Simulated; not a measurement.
Cs3Bi under changes of volume

One of the cells (51.799 Å³/atom); the others are scaled copies at fixed shape and fractional positions:

```
CELL_PARAMETERS angstrom
0.00000 4.69659 4.69659
4.69659 0.00000 4.69659
4.69659 4.69659 0.00000
ATOMIC_POSITIONS crystal
Bi 0.00000 0.00000 0.00000
Cs 0.50000 0.50000 0.50000
Cs 0.75000 0.75000 0.75000
Cs 0.25000 0.25000 0.25000
```

The cell comes from a database or a generator and needn't be the stable form of this composition.

- Program: an electronic-structure code
- Functional: PBE
- Potentials or basis: built-in PAW
- Cutoff: 420 eV (not typed: the program's choice for these potentials)
- k mesh: 5 × 5 × 5
- Occupations: fermi-dirac, width 0.05 eV
- Spin: no spin polarisation

```csv
volume (Å³/atom),energy over the lowest point (meV/atom),pressure (GPa),gap on the mesh (eV)
48.691,14.81,1.0,0.52
49.727,8.96,0.8,0.45
50.763,?,?,?
51.799,1.90,0.3,0.34
52.835,0.38,0.2,0.29
53.871,0.00,0.0,0.24
54.907,0.65,-0.2,0.20
```

Task: What does the run at 50.763 Å³/atom give?

Result: Energy over the lowest point 4.72 meV/atom; pressure 0.5 GPa; gap on the mesh 0.39 eV.

Worked out: A Birch-Murnaghan fit of order 3 (a polynomial in V^(-2/3)) to the other rows has its minimum at 53.72 Å³/atom with B0 = V·E''(V) = 8.4 GPa and B' = 4.8. It gives 4.71 meV/atom at 50.763 Å³/atom, against the run's 4.72, and -dE/dV = 0.5 GPa, against 0.5. A straight line through the other rows of the gap, of slope -2.66 eV per unit of ln V, gives 0.40 eV, against the run's 0.39.

Energies are extrapolated to zero smearing.

Caveats: odd divisions of the mesh miss points on the zone boundary, where band edges often lie, so the gap on the mesh can be too wide; spin-orbit coupling is left out, which as a rule narrows the gap of such compounds by several tenths of an eV.

A mesh can miss the band edges.

Cost: 7 timed runs behind this (PBE single point; inputs of 4 atoms) needed 0.63 to 0.85 s of wall time each (median 0.72 s), on 2 threads of AMD EPYC 9B45 (Zen 5). Launch command: `dft run input.yaml --threads 2 --pin off --max-ram 5120MiB --backend cpu --events-out ev --progress --plain --runs-dir out`. The hosts were shared with other jobs. The program was a development build.
